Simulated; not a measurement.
(111) slab cut from the bulk of BiTe, Fm-3m (No. 225); the slab's formula is Bi3Te4:

```xyz
7
Lattice="4.5979 0.0000 0.0000 -2.2989 3.9819 0.0000 0.0000 0.0000 26.2625" Properties=species:S:1:pos:R:3 pbc="T T T"
Te    0.0000    2.6546    7.5000
Bi    2.2989    1.3273    9.3771
Te    0.0000    0.0000   11.2542
Bi    0.0000    2.6546   13.1312
Te    2.2989    1.3273   15.0083
Bi    0.0000    0.0000   16.8854
Te    0.0000    2.6546   18.7625
```

The calculation used DFT PBE, scalar-relativistic, plane waves, PAW. Settings: cutoff 420 eV, Γ-centred mesh 9×9×1 on the computed 7-atom cell, Gaussian smearing of 0.10 eV; no spin polarisation. A dipole correction removes the field between periodic images along c.

(1) What forces act on the atoms?

Spin–orbit coupling is left out, which can shift energies with elements as heavy as these.

## Answers

(1)
```
atom Fx (eV/Å) Fy (eV/Å) Fz (eV/Å)
 Te1      0.000      0.000      1.186
 Bi2      0.000      0.000     -1.413
 Te3      0.000      0.000      0.528
 Bi4      0.000      0.000      0.000
 Te5      0.000      0.000     -0.528
 Bi6      0.000      0.000      1.413
 Te7      0.000      0.000     -1.186
```

Cost: 1 run of about 0.9 core-minutes, on Arm Neoverse V2 (shared hosts).